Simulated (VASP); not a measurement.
The system is Al2O3.

```
CELL_PARAMETERS angstrom
2.39880 1.38495 4.46271
-2.39880 1.38495 4.46271
0.00000 -2.76990 4.46271
ATOMIC_POSITIONS crystal
Al 0.69320 0.69320 0.69320
Al 0.30680 0.30680 0.30680
Al 0.50000 0.50000 0.50000
Al 0.00000 0.00000 0.00000
O 0.10797 0.39604 0.72036
O 0.27964 0.89203 0.60396
O 0.60396 0.27964 0.89203
O 0.39604 0.72036 0.10797
O 0.72036 0.10797 0.39604
O 0.89203 0.60396 0.27964
```

Measurements of this composition are mostly on another form, of space group No. 167.

```yaml
Program: VASP 6.6.1
Task: relaxation of cell and atoms
Functional: BLYP
Dispersion: D3
Potentials_or_basis: VASP PAW PBE potentials, release 64 (Al, O)
Cutoff: 600 eV
k_mesh: 7 × 7 × 7
Occupations: fermi-dirac, width 0.05 eV
Spin: no spin polarisation
```

At the start: pressure 5.9 GPa; volume 8.90 Å³/atom.

Q: Where does the relaxation end?

A: Over 9 steps the energy falls by 4.9 meV/atom and the volume is 9.09 Å³/atom (+2.2 %); space group R-3 (No. 148, to 0.05 Å).

Step by step:
| step | energy change (eV) | largest force (eV/Å) | pressure (GPa) | volume (Å³) |
| --- | --- | --- | --- | --- |
| 1 | 0.0000 | 0.3222 | 5.89 | 88.96 |
| 2 | -0.0004 | 0.3204 | -5.69 | 93.23 |
| 3 | -0.0462 | 0.1303 | -0.19 | 91.06 |
| 4 | -0.0462 | 0.1302 | -0.07 | 91.02 |
| 5 | -0.0485 | 0.0559 | -0.02 | 91.01 |
| 6 | -0.0485 | 0.0481 | -0.01 | 91.01 |
| 7 | -0.0490 | 0.0215 | -0.11 | 91.00 |
| 8 | -0.0490 | 0.0193 | -0.14 | 91.00 |
| 9 | -0.0491 | 0.0092 | 0.07 | 90.89 |

Final structure:
```cif
data_structure
_symmetry_space_group_name_H-M 'P 1'
_symmetry_Int_Tables_number 1
_cell_length_a 5.2810
_cell_length_b 5.2810
_cell_length_c 5.2810
_cell_angle_alpha 54.542
_cell_angle_beta 54.542
_cell_angle_gamma 54.542
_cell_volume 90.89
loop_
_atom_site_label
_atom_site_type_symbol
_atom_site_fract_x
_atom_site_fract_y
_atom_site_fract_z
_atom_site_occupancy
Al1 Al 0.69436 0.69436 0.69436 1
Al2 Al 0.30564 0.30564 0.30564 1
Al3 Al 0.50000 0.50000 0.50000 1
Al4 Al 0.00000 0.00000 0.00000 1
O1 O 0.10683 0.39737 0.72214 1
O2 O 0.27786 0.89317 0.60263 1
O3 O 0.60263 0.27786 0.89317 1
O4 O 0.39737 0.72214 0.10683 1
O5 O 0.72214 0.10683 0.39737 1
O6 O 0.89317 0.60263 0.27786 1
```

Caveat: the PAW data sets were made with another functional, which shifts forces and pressure a little.

Time and hardware: the BLYP+D3 cell relaxation behind this (10 atoms in its input) took 24 min on one MPI rank of Intel Xeon Platinum 8375C (Ice Lake). Launch command: `mpirun -np 1 vasp_std > vasp.out`. The host was shared with other jobs.
